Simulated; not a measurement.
The system is CaAs2Pd2.

```
CELL_PARAMETERS angstrom
-2.15490 2.15490 5.11336
2.15490 -2.15490 5.11336
2.15490 2.15490 -5.11336
ATOMIC_POSITIONS crystal
Pd 0.25000 0.75000 0.50000
Pd 0.75000 0.25000 0.50000
As 0.62025 0.62025 0.00000
As 0.37975 0.37975 0.00000
Ca 0.00000 0.00000 0.00000
```

The cell is a database's computed one.

```yaml
Program: an electronic-structure code
Task: relaxation of cell and atoms
Functional: PBEsol
Potentials_or_basis: built-in PAW
Cutoff: "420 eV (not typed: the program's choice for these potentials)"
k_mesh: 9 × 9 × 9
Occupations: fermi-dirac, width 0.05 eV
Spin: no spin polarisation
```

At the start: volume 19.00 Å³/atom.

Question: Where does the relaxation end?

Answer: It ends after 5 steps and the volume is 18.53 Å³/atom (-2.5 %); space group I4/mmm (No. 139, to 0.05 Å).

Step by step:
| step | energy change (eV) | largest force (eV/Å) | volume (Å³) |
| --- | --- | --- | --- |
| 1 | 0.0000 | 0.2418 | 94.98 |
| 2 | -0.0214 | 0.0428 | 92.12 |
| 3 | -0.0223 | 0.0086 | 92.63 |
| 4 | -0.0224 | 0.0044 | 92.63 |
| 5 | -0.0220 | 0.0044 | 92.63 |

Final structure:
```xyz
5
Lattice="-2.1381 2.1381 5.0652 2.1381 -2.1381 5.0652 2.1381 2.1381 -5.0652" Properties=species:S:1:pos:R:3 pbc="T T T"
Pd    2.1381    0.0000    2.5326
Pd    0.0000    2.1381    2.5326
As    0.0000    0.0000    6.2909
As    0.0000    0.0000    3.8396
Ca    0.0000    0.0000    0.0000
```

Caveat: the plane-wave basis is chosen anew once the cell has moved, so the energies of steps on either side of that aren't comparable; the PAW data sets come from PBE, with cores solved anew for the run's functional, which leaves a small shift of forces and pressure.

The PBEsol cell relaxation behind this (5 atoms in its input) took 17 s of wall time on 2 threads of AMD EPYC 9R45 (Zen 5), with a peak memory of 0.65 GiB. Command: `dft run input.yaml --threads 2 --pin off --max-ram 5632MiB --backend cpu --events-out ev --progress --plain --runs-dir out`. The host was shared, so the time is rough. The program was a development build.
